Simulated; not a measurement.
Runs of the program on Cl. The structure is orthorhombic, space group Cmce (No. 64). The conventional cell has a = 6.290 Å, b = 4.500 Å, c = 8.210 Å, α = 90.00°, β = 90.00°, γ = 90.00°. Cl (site symmetry m) has 1 Cl at 2.02 Å as nearest neighbours.

```csv
task,level,cell,cutoff (eV),basis error allowed,gap on the mesh (eV),pressure (GPa),V0 of scaled cells (Å³/atom),B0 (GPa),largest force (eV/Å)
single point,PBEsol,"atoms moved at random, drawn with an rms of 0.05 Å",319,0.001 eV/atom,2.57,0.1,-,-,0.54
single point,PBEsol,as given,307,0.001 eV/atom,(a),-0.9,-,-,0.17
equation of state,r2SCAN,as given,-,0.002 eV/atom,-,-,28.39,30,-
equation of state,PBEsol,as given,-,0.001 eV/atom,-,-,28.15,(b),-
```

Alike in all rows: potentials or basis all-electron LAPW, scalar-relativistic; no spin polarisation; k mesh 7 × 7 × 4; smearing fermi-dirac 0.05 eV.

**Question.** Fill in the values left out.

**Answer.** (a) 2.44; (b) 29.

Caveats: an odd mesh through Γ misses points on the zone boundary, where band edges often lie (some runs); the cell was scaled at fixed shape and fractional positions, which overstates the stiffness of a crystal with free parameters, most of all of layers and chains (some runs).

Run times: 4 timed runs behind this (inputs of 4 atoms) needed 23 s to 4.2 min of wall time each, on 2 threads of Arm Neoverse V1 or Intel Xeon at 2.5 GHz (Skylake/Cascade Lake). The hosts were shared, and the program was a development build.
